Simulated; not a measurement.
NaSbF6: reading a single point

```xyz
8
Lattice="0.0000 4.1322 4.1322 4.1322 0.0000 4.1322 4.1322 4.1322 0.0000" Properties=species:S:1:pos:R:3 pbc="T T T"
Sb    0.0000    0.0000    0.0000
F     1.7934    4.1322    4.1322
F     4.1322    1.7934    4.1322
F     6.4710    4.1322    4.1322
F     4.1322    6.4710    4.1322
F     4.1322    4.1322    1.7934
F     4.1322    4.1322    6.4710
Na    4.1322    4.1322    4.1322
```

Method: PBE, no spin polarisation; PAW, plane waves to 420 eV, 6×6×6 Γ-centred mesh, fermi-dirac occupations (width 0.1 eV), atoms fixed.

**Electronic structure.** The gap is 6.78 eV, direct at the points sampled. A semilocal functional usually gives too small a gap.
**Band edges.** Within 0.7 eV of the edges, the states project mainly on F p (100 %) below the gap and on Na s (47 %), Sb s (26 %) and F s (13 %) above it.
**Formation energy.** -2.32 eV an atom against the elements' usual phases (free molecules for gases, crystals otherwise, with no correction for O₂ or N₂), so it is bound against them; other compounds may still compete. Relaxing would lower it.
**Charges.** Bader charges in e: Na +0.92, Sb +3.45, F -0.73. In the mean Sb gives up most and F takes most.
**Stress.** The pressure is 17.5 GPa (compression positive), so with the atoms held at these fractions the cell would first expand; the forces are large, so a full relaxation may end otherwise.
**Forces.** The largest is on F3 (and as large on other atoms): 4.32 eV/Å, components (0.00, 4.32, 0.00). It makes 180° with the line to a nearest neighbour, Sb1 at 1.79 Å, pointing away from it.
**Contacts.** Sb–F at 1.79 Å: least valence density 1.09 e/Å³ and ELF 0.25 there. Na–F at 2.34 Å: least valence density 0.10 e/Å³ and ELF 0.02 there, a closed-shell (ionic or weak) contact. Both are smooth PAW fields, read partly inside the augmentation spheres.

Origin: a database entry at a rescaled volume. 

The run behind this (8 atoms in its input) took 72 s (wall time) on one thread (processor not recorded). The program was a development build.
